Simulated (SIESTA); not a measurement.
The system is TiAs.

```
As Ti
1.0
     3.68019    0.00000    0.00000
    -1.84009    3.18714    0.00000
     0.00000    0.00000    6.02367
As Ti
2 2
Cartesian
  0.0000 2.1248 1.5059
  1.8401 1.0624 4.5178
  0.0000 0.0000 0.0000
  0.0000 0.0000 3.0118
```

The cell is a database's computed one.

Base run:

| Quantity | Value |
| --- | --- |
| Program | SIESTA 5.4.2 |
| Functional | vdW-DF-cx |
| Potentials or basis | PseudoDojo 0.4 standard (PBE files) |
| Basis | DZP (energy shift 0.003 Ry; two zetas on semicore shells) |
| Grid cutoff | 800 Ry |
| Energy shift | 0.003 Ry |
| k mesh | 8 × 8 × 5 |
| Occupations | fermi-dirac, width 0.05 eV |
| Spin | no spin polarisation |

Its results: band gap on the k mesh none (metal or under the smearing width); pressure -0.4 GPa.

Question: The run is repeated on the same cell with these changes: functional from vdW-DF-cx to AM05; potentials or basis from PseudoDojo 0.4 standard (PBE files) to PseudoDojo 0.4 standard (PBEsol files). What comes out?

Answer: Band gap on the k mesh none (metal or under the smearing width); pressure -2.2 GPa.

Caveats: the potentials were made for another functional, which shifts forces and pressure; the basis of atomic orbitals isn't converged, which shifts pressures, moduli and gaps.

Wall-clock times with 4 atoms in the input: AM05 band structure, 2.2 min; vdW-DF-cx band structure, 2.9 min. They ran on one thread of Arm Neoverse V2. Launch command: `siesta TiAs.fdf > TiAs.out 2>&1`. The times give a sense of scale, and aren't a controlled comparison. The hosts were shared with other jobs.
